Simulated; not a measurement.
Runs of the program on CoSi2. Symmetry: Fm-3m, No. 225, cubic system. Conventional cell: a = 5.356 Å, b = 5.356 Å, c = 5.356 Å, α = 90.00°, β = 90.00°, γ = 90.00°. Co (site symmetry m-3m) is surrounded by 8 Si at 2.32 Å. Si (site symmetry -43m) is surrounded by 4 Co at 2.32 Å.

```tsv
level	basis error allowed	V0 of scaled cells (Å³/atom)	B0 (GPa)
r2SCAN	0.002 eV/atom	(b)	(c)
LDA	0.002 eV/atom	12.23	203
PBEsol	0.001 eV/atom	(a)	194
PBE	0.001 eV/atom	12.84	178
```

Alike in all rows: task equation of state; potentials or basis all-electron LAPW, scalar-relativistic; spin collinear, ferromagnetic start; cell as given; k mesh 9 × 9 × 9; smearing fermi-dirac 0.05 eV.

Estimate the missing entries.

(a) 12.50; (b) 12.52; (c) 196.

Not every run made on this cell is shown here.

Time and hardware: 4 timed runs behind this (inputs of 3 atoms) took 36 s to 2.1 min of wall time each, on 4 threads of various Arm Neoverse and Intel Xeon processors. The hosts were shared with other jobs. The program was a development build.
